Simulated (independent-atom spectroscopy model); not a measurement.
# Simulated characterisation of SrFe₂P₂

Density 5.327 g/cm³ (from a DFT-relaxed cell); formula mass 261 g/mol; mass fractions Sr 33.5 %, Fe 42.8 %, P 23.7 %.

**Electron mean free paths.** Computed with TPP-2M (inelastic) and free-atom Dirac partial waves (elastic, transport); the effective attenuation length for overlayers is L = λ(1 − 0.738 ω) with albedo ω = λ/(λ + λ_tr). The TPP-2M gap parameter is set to 0, which shortens the paths if the solid is an insulator. Both formulas are extrapolated above 2 keV.

TPP-2M valence count per formula unit: 28; free-electron plasmon energy 21.8 eV.

```tsv
energy (eV)	inelastic λ (nm)	elastic (nm)	transport (nm)	albedo	attenuation length (nm)
194	0.652	0.348	1.04	0.386	0.466
200	0.662	0.354	1.06	0.385	0.474
234	0.722	0.385	1.21	0.373	0.523
700	1.49	0.712	3.91	0.276	1.19
1000	1.94	0.880	6.19	0.239	1.60
2000	3.33	1.36	16.2	0.170	2.91
5000	7.04	2.55	65.0	0.098	6.53
10000	12.6	4.28	198	0.060	12.1
```

**X-ray fluorescence.** Calculated with the Sherman equation for a thick sample under monochromatic light: primary fluorescence only, ideal detector. Only a fixed set of main lines is modelled (Kα, Kβ; from Sc Lℓ, Lη, Lα, Lβ1-4,6,15, Lγ1-3; from Gd Mα and Mβ, which are rough), and Siegbahn partners within 80 eV are merged at their weighted mean. Lines under 1 keV or 0.3 % are left out.

Conditions: 59.54 keV photons, incidence 45°, take-off 45° from the surface.

| energy (keV) | assignment | relative intensity | depth (μm) |
| --- | --- | --- | --- |
| 6.400 | Fe Kα1,2 | 7.1 | 9.7 |
| 7.058 | Fe Kβ1,3 | 1.2 | 13 |
| 14.142 | Sr Kα1,2 | 100.0 | 32 |
| 15.832 | Sr Kβ1,3 | 21.3 | 42 |
| 16.085 | Sr Kβ2 | 2.8 | 44 |

The depth is the 1/e sampling depth of each line in this geometry.

**Electron-excited X-ray lines.** Calculated thin-foil intensities (RBEB ionisation, xraylib yields and rates) for an ideal detector. Only a fixed set of main lines is modelled (Kα, Kβ; from Sc Lℓ, Lη, Lα, Lβ1-4,6,15, Lγ1-3; from Gd Mα and Mβ, which are rough), and Siegbahn partners within 80 eV are merged at their weighted mean. Lines under 0.5 % are left out.

Conditions: 200 keV beam, spectrum up to 20 keV.

```
energy (keV)  assignment  relative intensity
       0.615       Fe Lℓ                 7.8
       0.628       Fe Lη                 2.1
       0.704    Fe Lα1,2                73.5
       0.718      Fe Lβ1                21.0
       0.792    Fe Lβ3,4                 4.2
       1.582       Sr Lℓ                 2.1
       1.649       Sr Lη                0.76
       1.806    Sr Lα1,2                51.5
       1.872      Sr Lβ1                22.1
       1.943    Sr Lβ3,4                 3.1
       2.010     P Kα1,2                88.3
       2.136     P Kβ1,3                 3.9
       6.400    Fe Kα1,2               100.0
       7.058    Fe Kβ1,3                13.4
      14.142    Sr Kα1,2                30.1
      15.832    Sr Kβ1,3                 4.8
      16.085      Sr Kβ2                0.61
```

**Photoelectron survey.** Simulated without chemical shifts from Dirac-Slater cross sections, dipole angular factors and TPP-2M paths; analyser transmission is flat. The TPP-2M gap parameter is set to 0, which shortens the paths if the solid is an insulator. The tabulated P 2p energy lies about 5 eV above that of elemental phosphorus, near the values of phosphates. Listed are full shells bound by more than 14 eV, with kinetic energy above 150 eV and area above 1 % of the strongest (a doublet is listed only if both partners pass the cuts on binding and kinetic energy, and then whole if its stronger partner passes 1 %); Auger lines and the 2s levels of N, O and F are left out, and shallow levels are bands in real solids.

Conditions: photon energy 1486.7 eV, 90° between source and analyser.

Peaks as binding energy (eV) (assignment, relative intensity): 16.2 (P 3s, 1.9), 20.1 (Sr 4p3/2, 4.0), 21.6 (Sr 4p1/2, 2.1), 38.9 (Sr 4s, 2.4), 52.7 (Fe 3p, 25.0), 91.3 (Fe 3s, 12.1), 134.2 (Sr 3d5/2, 20.2), 135.3 (P 2p3/2, 10.6), 136.0 (Sr 3d3/2, 13.9), 136.2 (P 2p1/2, 5.4), 189.3 (P 2s, 18.3), 270.0 (Sr 3p3/2, 30.1), 280.3 (Sr 3p1/2, 15.3), 358.7 (Sr 3s, 13.1), 706.8 (Fe 2p3/2, 100.0), 719.9 (Fe 2p1/2, 51.0), 844.6 (Fe 2s, 41.7).
